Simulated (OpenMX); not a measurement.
# CoO (R3m) in OpenMX: reference runs

Aim: a first look at CoO with PBE, on the cell as given and on a disturbed one.

All numbers are computed with OpenMX 3.8.5; they aren't measurements. Logs are shortened: lines on timing, memory, paths and dates and some standing lists are left out, and cuts for length are marked.

## Step 1: Starting point

Symmetry: R3m, No. 160, trigonal system. The conventional cell has a = 3.204 Å, b = 3.204 Å, c = 7.699 Å, α = 90.00°, β = 90.00°, γ = 120.00°. Around Co (site symmetry 3m) lie 4 O at 1.91 to 1.96 Å. O (site symmetry 3m) is surrounded by 4 Co at 1.91 to 1.96 Å.

Measurements of this composition are mostly on another form, of space group No. 225.

## Step 2: Single point, PBE, collinear spin, ferromagnetic start

Contents of CoO.dat:

```
System.CurrrentDirectory             ./
System.Name                          CoO
DATA.PATH                            ./DFT_DATA13
level.of.stdout                      1
level.of.fileout                     0
Species.Number                       2
<Definition.of.Atomic.Species
  Co  Co6.0H-s3p2d2          Co_PBE13H
  O   O6.0-s2p2d1            O_PBE13
Definition.of.Atomic.Species>

Atoms.Number                         2
Atoms.SpeciesAndCoordinates.Unit     FRAC
<Atoms.SpeciesAndCoordinates
    1  Co    0.9989783200    0.9989783200    0.9989783200   9.500  7.500
    2  O     0.7510210300    0.7510210300    0.7510210300   3.000  3.000
Atoms.SpeciesAndCoordinates>

Atoms.UnitVectors.Unit               Ang
<Atoms.UnitVectors
     1.6022198417    0.9250420569    2.5664708903
    -1.6022198417    0.9250420569    2.5664708903
     0.0000000000   -1.8500841138    2.5664708903
Atoms.UnitVectors>

scf.XcType                           GGA-PBE
scf.SpinPolarization                 on
scf.ElectronicTemperature            580.226
scf.energycutoff                     500.0
scf.maxIter                          160
scf.EigenvalueSolver                 band
scf.Kgrid                            11 11 11
scf.Mixing.Type                      rmm-diisk
scf.Init.Mixing.Weight               0.01
scf.Min.Mixing.Weight                0.001
scf.Max.Mixing.Weight                0.2
scf.Mixing.History                   40
scf.Mixing.StartPulay                15
scf.criterion                        1.0e-8
scf.stress.tensor                    on
MD.Type                              nomd
```

Potentials or basis: OpenMX 2013 PBE set, Co6.0H-s3p2d2, O6.0-s2p2d1, grid cutoff 500 Ry.

Launch:

```sh
$ openmx CoO.dat -nt 1 > CoO.std
```

CoO.out:

```text
Required cutoff energy (Ryd) for 3D-grids = 500.0000
      Used cutoff energy (Ryd) for 3D-grids = 496.7266, 496.7266, 496.7266
  Num. of grids of a-, b-, and c-axes = 35, 35, 35

  Num.Grid1.    35
  Num.Grid2.    35
  Num.Grid3.    35

  Cell_Volume =    154.016654103464 (Bohr^3)
  GridVol     =      0.003592225169 (Bohr^3)
  Cell vectors (bohr) of the grid cell (gtv)
    gtv_a =  0.086507327836,  0.049945029013,  0.138569335438
    gtv_b = -0.086507327836,  0.049945029013,  0.138569335438
    gtv_c =  0.000000000000, -0.099890058026,  0.138569335438
    |gtv_a| =  0.170820035172
    |gtv_b| =  0.170820035172
    |gtv_c| =  0.170820035172

***********************************************************

***********************************************************
                  SCF history at MD= 1
***********************************************************

   SCF=   1  NormRD=  1.000000000000  Uele= -25.735280859540
   SCF=   2  NormRD=  6.964025641913  Uele= -25.783383674863
   SCF=   3  NormRD=  6.938792759371  Uele= -25.787676151361
   SCF=   4  NormRD=  3.757666735049  Uele= -26.405135302812
   SCF=   5  NormRD=  2.506495324835  Uele= -26.677213108974
   SCF=   6  NormRD=  2.150095894569  Uele= -26.639177584612
   SCF=   7  NormRD=  1.837616602160  Uele= -26.603232449295
   SCF=   8  NormRD=  1.577324337958  Uele= -26.583401614557
   SCF=   9  NormRD=  1.357751155520  Uele= -26.571474482446
   SCF=  10  NormRD=  1.171424933902  Uele= -26.563938334067
[... 10 lines left out ...]
   SCF=  21  NormRD=  0.002930300409  Uele= -26.540737804968
   SCF=  22  NormRD=  0.001608502935  Uele= -26.541089538635
   SCF=  23  NormRD=  0.000595953315  Uele= -26.540988426524
   SCF=  24  NormRD=  0.000112083336  Uele= -26.540919516447
   SCF=  25  NormRD=  0.000067222603  Uele= -26.540923464488
   SCF=  26  NormRD=  0.000034079517  Uele= -26.540924693877
   SCF=  27  NormRD=  0.000005745481  Uele= -26.540924525897
   SCF=  28  NormRD=  0.000002041119  Uele= -26.540924445425
   SCF=  29  NormRD=  0.000000434834  Uele= -26.540924518593
   SCF=  30  NormRD=  0.000000130507  Uele= -26.540924522308

***********************************************************
        Total energy (Hartree) at MD = 1
***********************************************************

  Uele.        -26.540924522308

  Ukin.         90.215134775289
  UH0.       -1598.937278520884
  UH1.           0.041267883333
  Una.         -70.570879012387
  Unl.         -20.653169483201
  Uxc0.        -11.841541854586
  Uxc1.         -9.357311410168
  Ucore.      1458.297412973227
  Uhub.          0.000000000000
  Ucs.           0.000000000000
  Uzs.           0.000000000000
  Uzo.           0.000000000000
  Uef.           0.000000000000
  UvdW           0.000000000000
  Utot.       -162.806364649378

  Note:
[... 19 lines left out ...]
  (see also PRB 72, 045121(2005) for the energy contributions)

  Chemical potential (Hartree)      -0.158358942639

***********************************************************
           Eigenvalues (Hartree) of SCF KS-eq.
***********************************************************

   Chemical Potential (Hatree) =  -0.15835894263889
   Number of States            =  23.00000000000000
   Eigenvalues
              Up-spin           Down-spin

   kloop=0
   k1=  -0.45454 k2=  -0.45455 k3=  -0.45454

    1   -3.70936106373455  -3.60130456471442
    2   -2.36374409803635  -2.25783835320645
    3   -2.36061686301291  -2.25518400968602
    4   -2.36061679624713  -2.25518398309173
    5   -0.86965797922564  -0.84743309202312
    6   -0.41255121989475  -0.39298996701753
[... 11 lines left out ...]
   18    0.80058343776227   0.82961674399361
   19    0.80058530818367   0.82961866233049
   [... 13 higher levels ...]

   kloop=1
   k1=  -0.45454 k2=  -0.45455 k3=  -0.36363

    1   -3.70936090809497  -3.60130531970402
    2   -2.36369321182917  -2.25777801299476
    3   -2.36064457061591  -2.25521557505214
    4   -2.36063354878904  -2.25520594899293
    5   -0.86994349803702  -0.84776369132553
    6   -0.41055686200517  -0.38981649581095
[... 11 lines left out ...]
   18    0.69590664370223   0.72212122782696
   19    0.89281490349514   0.92262107923312
   [... 13 higher levels ...]

   [... 663 further k-points ...]

   kloop=665
   k1=   0.00000 k2=  -0.00000 k3=   0.00000

    1   -3.70935463485280  -3.60130967812015
    2   -2.36288959139812  -2.25679182999595
    3   -2.36048176582324  -2.25502107661911
    4   -2.36048169911117  -2.25502104992406
    5   -0.89328196127483  -0.87227553654878
    6   -0.38774301516718  -0.34252610861057
[... 11 lines left out ...]
   18    0.97876894869897   1.00714883260714
   19    1.02616216624649   1.08045034033772
   [... 13 higher levels ...]

***********************************************************
                   Mulliken populations
***********************************************************

  Total spin moment (muB)   2.768909826

                    Up spin      Down spin     Sum           Diff
      1   Co      9.484173693  7.091384808  16.575558501   2.392788885
      2    O      3.400281219  3.024160279   6.424441499   0.376120940

 Sum of MulP: up   =    12.88445 down          =    10.11555
              total=    23.00000 ideal(neutral)=    23.00000

  Decomposed Mulliken populations

    1   Co          Up spin      Down spin     Sum           Diff
            multiple
  s           0    1.000581273  1.000163719   2.000744992   0.000417554
   sum over m      1.000581273  1.000163719   2.000744992   0.000417554
  s           1    0.193307256  0.187199341   0.380506597   0.006107915
   sum over m      0.193307256  0.187199341   0.380506597   0.006107915
  s           2    0.005038659  0.004121345   0.009160004   0.000917314
   sum over m      0.005038659  0.004121345   0.009160004   0.000917314
   sum over m+mul  1.198927189  1.191484405   2.390411594   0.007442784
  px          0    0.998986066  0.999926982   1.998913048  -0.000940916
  py          0    0.998986060  0.999926975   1.998913036  -0.000940915
  pz          0    0.998831318  0.999795756   1.998627074  -0.000964439
   sum over m      2.996803444  2.999649714   5.996453158  -0.002846269
  px          1    0.110578336  0.093229858   0.203808195   0.017348478
  py          1    0.110578399  0.093229902   0.203808301   0.017348497
  pz          1    0.113869676  0.094811696   0.208681372   0.019057981
   sum over m      0.335026412  0.281271456   0.616297867   0.053754956
   sum over m+mul  3.331829856  3.280921169   6.612751025   0.050908687
  d3z^2-r^2   0    0.950138125  0.340900496   1.291038621   0.609237628
  dx^2-y^2    0    0.970902366  0.491695001   1.462597367   0.479207366
  dxy         0    0.970902401  0.491695265   1.462597666   0.479207136
  dxz         0    0.979162714  0.620249932   1.599412646   0.358912782
  dyz         0    0.979162693  0.620249915   1.599412607   0.358912778
   sum over m      4.850268299  2.564790609   7.415058908   2.285477690
  d3z^2-r^2   1    0.023163059  0.011606835   0.034769894   0.011556224
  dx^2-y^2    1    0.020907848  0.010976407   0.031884255   0.009931441
  dxy         1    0.020907845  0.010976416   0.031884261   0.009931430
  dxz         1    0.019084796  0.010314485   0.029399280   0.008770311
  dyz         1    0.019084802  0.010314483   0.029399285   0.008770319
   sum over m      0.103148350  0.054188625   0.157336975   0.048959725
   sum over m+mul  4.953416648  2.618979234   7.572395882   2.334437415

    2    O          Up spin      Down spin     Sum           Diff
            multiple
  s           0    0.899880599  0.868993817   1.768874416   0.030886782
   sum over m      0.899880599  0.868993817   1.768874416   0.030886782
  s           1   -0.007142558 -0.002147790  -0.009290348  -0.004994768
   sum over m     -0.007142558 -0.002147790  -0.009290348  -0.004994768
   sum over m+mul  0.892738041  0.866846027   1.759584068   0.025892014
  px          0    0.837248001  0.715749743   1.552997744   0.121498258
  py          0    0.837247936  0.715749838   1.552997774   0.121498098
  pz          0    0.831795535  0.714819857   1.546615392   0.116975678
   sum over m      2.506291472  2.146319438   4.652610910   0.359972034
  px          1   -0.002605996 -0.000471065  -0.003077060  -0.002134931
  py          1   -0.002606003 -0.000471064  -0.003077067  -0.002134939
  pz          1   -0.003205311 -0.000039638  -0.003244948  -0.003165673
   sum over m     -0.008417309 -0.000981766  -0.009399075  -0.007435543
   sum over m+mul  2.497874163  2.145337672   4.643211835   0.352536491
  d3z^2-r^2   0    0.002328074  0.002760800   0.005088874  -0.000432726
  dx^2-y^2    0    0.001837092  0.002294287   0.004131379  -0.000457195
  dxy         0    0.001837092  0.002294288   0.004131379  -0.000457196
  dxz         0    0.001833379  0.002313604   0.004146983  -0.000480225
  dyz         0    0.001833379  0.002313602   0.004146981  -0.000480223
   sum over m      0.009669016  0.011976580   0.021645596  -0.002307565
   sum over m+mul  0.009669016  0.011976580   0.021645596  -0.002307565

***********************************************************
       xyz-coordinates (Ang) and forces (Hartree/Bohr)
***********************************************************

<coordinates.forces
  2
    1    Co     0.00000   0.00000   7.69155   0.000000036315 -0.000071334441  0.005053005636
    2     O    -0.00000   0.00000   5.78242  -0.000000036161  0.000071334903 -0.005499449415
coordinates.forces>

***********************************************************
       Fractional coordinates of the final structure
***********************************************************

     1     Co     0.99897832000000   0.99897832000000   0.99897832000000
     2      O     0.75102103000000   0.75102103000000   0.75102103000000
```

Run time: 2.9 min. Hardware: 1 thread of Arm Neoverse V2, shared host; peak memory 0.59 GiB.

Results:

```yaml
Free_energy: -4430.2035 eV
Pressure: 1.0 GPa
Largest_force: 0.283 eV/Å
Band_gap_on_the_k_mesh: none (metal or under the smearing width)
Net_moment: 2.77 μB per cell
Site_moments: Co +2.39; O +0.38 μB
Mulliken_charges: Co +0.42; O -0.42 e
```

Forces in eV/Å, atoms in the order of the input:
```
Co   0.000 -0.004  0.260
O    0.000  0.004 -0.283
```

Levels at points of the mesh, in eV from the Fermi level:
Spin up:
```tsv
k point	band 10	band 11	band 12	band 13	band 14	band 15	band 16	band 17
(0.00, 0.00, 0.00)	-2.30	0.26	0.26	0.36	0.59	14.66	14.66	15.38
```
Spin down:
| k point | band 8 | band 9 | band 10 | band 11 | band 12 | band 13 |
| --- | --- | --- | --- | --- | --- | --- |
| (0.00, 0.00, 0.00) | -4.90 | -0.50 | -0.50 | 1.11 | 2.65 | 2.65 |

Caveat: Mulliken charges move with the basis; the basis of atomic orbitals isn't converged, which shifts pressures, moduli and gaps; a cell with one magnetic atom can't hold antiferromagnetic order, which such compounds often take; semilocal functionals often make such compounds metallic where correlation or magnetic order opens a gap, which also shifts bond lengths.

## Step 3: Single point, PBE, collinear spin, ferromagnetic start (atoms moved at random, drawn with an rms of 0.05 Å)

Edit CoO.dat of step 2 so:

```diff
@@ -14,4 +14,4 @@
 <Atoms.SpeciesAndCoordinates
-    1  Co    0.9989783200    0.9989783200    0.9989783200   9.500  7.500
-    2  O     0.7510210300    0.7510210300    0.7510210300   3.000  3.000
+    1  Co    1.0127190000    1.0022420000    0.9822360000   9.500  7.500
+    2  O     0.7468560000    0.7664350000    0.7403880000   3.000  3.000
 Atoms.SpeciesAndCoordinates>
```

Potentials or basis: OpenMX 2013 PBE set, Co6.0H-s3p2d2, O6.0-s2p2d1, grid cutoff 500 Ry.

Launch:

```sh
$ openmx CoO.dat -nt 1 > CoO.std
```

CoO.out:

```text
Required cutoff energy (Ryd) for 3D-grids = 500.0000
      Used cutoff energy (Ryd) for 3D-grids = 496.7266, 496.7266, 496.7266
  Num. of grids of a-, b-, and c-axes = 35, 35, 35

  Num.Grid1.    35
  Num.Grid2.    35
  Num.Grid3.    35

  Cell_Volume =    154.016654103464 (Bohr^3)
  GridVol     =      0.003592225169 (Bohr^3)
  Cell vectors (bohr) of the grid cell (gtv)
    gtv_a =  0.086507327836,  0.049945029013,  0.138569335438
    gtv_b = -0.086507327836,  0.049945029013,  0.138569335438
    gtv_c =  0.000000000000, -0.099890058026,  0.138569335438
    |gtv_a| =  0.170820035172
    |gtv_b| =  0.170820035172
    |gtv_c| =  0.170820035172

[... 219 lines left out ...]
   sum over m     -0.007127166 -0.002130629  -0.009257796  -0.004996537
   sum over m+mul  0.892645754  0.866742854   1.759388608   0.025902900
  px          0    0.836126067  0.715776994   1.551903061   0.120349073
  py          0    0.839112417  0.715055551   1.554167968   0.124056867
  pz          0    0.831397749  0.714955588   1.546353337   0.116442161
   sum over m      2.506636233  2.145788133   4.652424366   0.360848101
  px          1   -0.002764256 -0.000327950  -0.003092205  -0.002436306
  py          1   -0.002443151 -0.000604002  -0.003047153  -0.001839150
  pz          1   -0.003242720 -0.000015451  -0.003258170  -0.003227269
   sum over m     -0.008450127 -0.000947402  -0.009397529  -0.007502725
   sum over m+mul  2.498186107  2.144840731   4.643026837   0.353345376
  d3z^2-r^2   0    0.002334157  0.002765432   0.005099589  -0.000431275
  dx^2-y^2    0    0.001839428  0.002287117   0.004126546  -0.000447689
  dxy         0    0.001848304  0.002307463   0.004155767  -0.000459159
  dxz         0    0.001886052  0.002354555   0.004240607  -0.000468503
  dyz         0    0.001791151  0.002284767   0.004075919  -0.000493616
   sum over m      0.009699092  0.011999335   0.021698427  -0.002300242
   sum over m+mul  0.009699092  0.011999335   0.021698427  -0.002300242

***********************************************************
       xyz-coordinates (Ang) and forces (Hartree/Bohr)
***********************************************************

<coordinates.forces
  2
    1    Co     0.01679  -1.80338   2.55928  -0.005142541505 -0.001948426173  0.005278288807
    2     O    -0.03137   0.03008   5.78400   0.005242670693  0.002263903091 -0.005273474419
coordinates.forces>

***********************************************************
       Fractional coordinates of the final structure
***********************************************************

     1     Co     0.01271900000000   0.00224200000000   0.98223600000000
     2      O     0.74685600000000   0.76643500000000   0.74038800000000
```

CoO.std:

```text
*******************************************************
 Welcome to OpenMX   Ver. 3.8.5
 Copyright (C), 2002-2014, T. Ozaki
 OpenMX comes with ABSOLUTELY NO WARRANTY.
 This is free software, and you are welcome to
 redistribute it under the constitution of the GNU-GPL.
*******************************************************
[... 218 lines left out ...]
  Uzs   =       0.000000000000
  Uzo   =       0.000000000000
  Uef   =       0.000000000000
  UvdW  =       0.000000000000
  Utot  =    -162.806151919192

*******************************************************
             MD or geometry opt. at MD = 1
*******************************************************

outputting data on grids to files...

The calculation was normally finished.
```

It took 3 min on 1 thread of Arm Neoverse V2, shared host; peak memory 0.61 GiB.

What came out:

| Quantity | Value |
| --- | --- |
| Free energy | -4430.1976 eV |
| Pressure | 1.2 GPa |
| Largest force | 0.400 eV/Å |
| Band gap on the k mesh | none (metal or under the smearing width) |
| Net moment | 2.77 μB per cell |
| Site moments | Co +2.39; O +0.38 μB |
| Mulliken charges | Co +0.42; O -0.42 e |

Forces in eV/Å, atoms in the order of the input:
```
Co  -0.264 -0.100  0.271
O    0.270  0.116 -0.271
```

Caveat: Mulliken charges move with the basis; the basis of atomic orbitals isn't converged, which shifts pressures, moduli and gaps; a cell with one magnetic atom can't hold antiferromagnetic order, which such compounds often take; semilocal functionals often make such compounds metallic where correlation or magnetic order opens a gap, which also shifts bond lengths.
